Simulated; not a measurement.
The system is La.

```
La
1.0
     3.75000    0.00000    0.00000
    -1.87500    3.24760    0.00000
     0.00000    0.00000    6.07000
La
2
Direct
  0.66667 0.33333 0.75000
  0.33333 0.66667 0.25000
```

This isn't the form of La at room conditions, which is double hcp.

```yaml
Program: an electronic-structure code
Task: relaxation of cell and atoms
Functional: PBEsol
Dispersion: D3(BJ)-ATM
Potentials_or_basis: built-in PAW
Cutoff: "420 eV (not typed: the program's choice for these potentials)"
k_mesh: 8 × 8 × 5
Occupations: fermi-dirac, width 0.05 eV
Spin: no spin polarisation
```

At the start: volume 36.96 Å³/atom.

**Question.** Where does the relaxation end?

**Answer.** It ends after 6 steps and the volume is 31.28 Å³/atom (-15.4 %); space group P6_3/mmc (No. 194, to 0.05 Å).

Step by step:
```csv
step,energy change (eV),largest force (eV/Å),volume (Å³)
1,0.0000,0.0000,73.92
2,-0.1076,0.0000,67.27
3,-0.1330,0.0000,62.34
4,-0.1339,0.0000,62.56
5,-0.1340,0.0000,62.57
6,-0.1337,0.0000,62.57
```

Final structure:
```yaml
crystal:
  lattice:
    - [3.52655, 0.00000, 0.00000]
    - [-1.76328, 3.05408, 0.00000]
    - [0.00000, 0.00000, 5.80907]
  atoms:
    - { symbol: La, position: [0.66667, 0.33333, 0.75000] }
    - { symbol: La, position: [0.33333, 0.66667, 0.25000] }
```

Caveat: the volume moved by over 15 %; the plane-wave basis is chosen anew once the cell has moved, so the energies of steps on either side of that aren't comparable; pairwise dispersion overbinds metals, which lowers pressure and volume; the PAW data sets come from PBE, with cores solved anew for the run's functional, which leaves a small shift of forces and pressure.

The run behind this (2 atoms in its input) took 7.2 s (wall time) on 2 threads of Arm Neoverse V2, with a peak memory of 0.36 GiB. The command was `dft run input.yaml --threads 2 --pin off --max-ram 5632MiB --backend cpu --events-out ev --progress --plain --runs-dir out`. The host was shared with other jobs. The program was a development build.
